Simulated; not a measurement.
CaF$_{2}$ (Fm-3m), two-dimensional strain map

All numbers below come from DFT r2SCAN, scalar-relativistic, plane waves, PAW. Settings: plane waves to 500 eV, k-mesh 8×8×8 (Γ-centred), Gaussian smearing 0.05 eV. No spin polarisation. Energies are free energies at this smearing, counted from the undisturbed cell; pressure is positive in compression.

The starting cell (as given, not relaxed at this level; it stands at -1.1 GPa):

```
Ca F
1.0
     0.00000    2.73125    2.73125
     2.73125    0.00000    2.73125
     2.73125    2.73125    0.00000
Ca F
1 2
Direct
  0.00000 0.00000 0.00000
  0.25000 0.25000 0.25000
  0.75000 0.75000 0.75000
```

The cell is strained by p along both x and y and by q along z, fractional coordinates fixed. Points are written (p, q).

Energy above the undisturbed cell in meV/atom (a dash: not computed):

```csv
p \ q,-0.080,-0.040,0.000,0.080
-0.080,257.3,173.1,124.5,114.6
0.000,43.4,–,0.0,48.0
0.080,?,–,?,181.5
```

Problem. Fill in the withheld energies.

Solution. (0.080, -0.080): 112.1; (0.080, 0.000): 110.0.

Run times: 10 of the runs behind this (r2SCAN single point; inputs of 3 atoms) took 2.6 to 6.6 s of wall time each (median 5.2 s), on one thread of Arm Neoverse V2 (where recorded). Some hosts were shared, and the program was a development build.
